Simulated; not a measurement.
**TiO$_{2}$: H interstitial**

These are results of an electronic-structure code, DFT PBE+U, scalar-relativistic, plane waves, PAW, not measurements. Run with 420 eV cutoff, 2×2×2 k-mesh, Gaussian smearing of 0.01 eV, collinear spin, U_eff Ti 4.0 eV on d shells.

Host crystal, relaxed:

```cif
data_structure
_symmetry_space_group_name_H-M 'P 1'
_symmetry_Int_Tables_number 1
_cell_length_a 4.6404
_cell_length_b 4.6404
_cell_length_c 3.0061
_cell_angle_alpha 90.000
_cell_angle_beta 90.000
_cell_angle_gamma 90.000
_cell_volume 64.73
loop_
_atom_site_label
_atom_site_type_symbol
_atom_site_fract_x
_atom_site_fract_y
_atom_site_fract_z
_atom_site_occupancy
Ti1 Ti 0.50000 0.50000 0.00000 1
Ti2 Ti 0.00000 0.00000 0.50000 1
O1 O 0.69435 0.69435 0.50000 1
O2 O 0.80565 0.19435 0.00000 1
O3 O 0.19435 0.80565 0.00000 1
O4 O 0.30565 0.30565 0.50000 1
```

Supercell of 24 atoms, rows in host cell vectors: 1 -1 0; 1 1 0; -1 0 2. Atoms relax at the host's cell from a start displaced at random by 0.06 Å near the defect, so other minima may exist. The cell is small, so energies carry finite-size errors of tenths of an eV. The host's Kohn–Sham gap is 2.26 eV.

With moments and this functional the run may sit in a state above the lowest one.

Defect: H interstitial set at (0.050, 0.600, 0.438) of the host cell. In charge 0 some atom moved by up to 0.7 Å, so the relaxed defect can differ in kind from the start. Before relaxation its nearest neighbours are 1 O at 1.72 Å, 1 O at 1.76 Å, 1 O at 1.82 Å, 1 Ti at 1.88 Å, 1 O at 2.05 Å.

```json
{"charge": "0", "moment (μB)": "1.00", "largest move (Å)": "0.72", "atoms near the site": "1 O at 0.99 Å"}
```

Wall-clock times, where recorded: PBE+U single point (24 atoms), 4.6 s on 4 threads of Arm Neoverse V1; PBE+U relaxation (25 atoms), 4.6 min on 4 threads of Arm Neoverse V2. Launch command: `dft run input.yaml --threads 4 --pin off --max-ram 10240MiB --backend cpu --events-out ev --progress --plain --runs-dir out`. This isn't a like-for-like benchmark. The machines were shared with other jobs. The program was a development build.
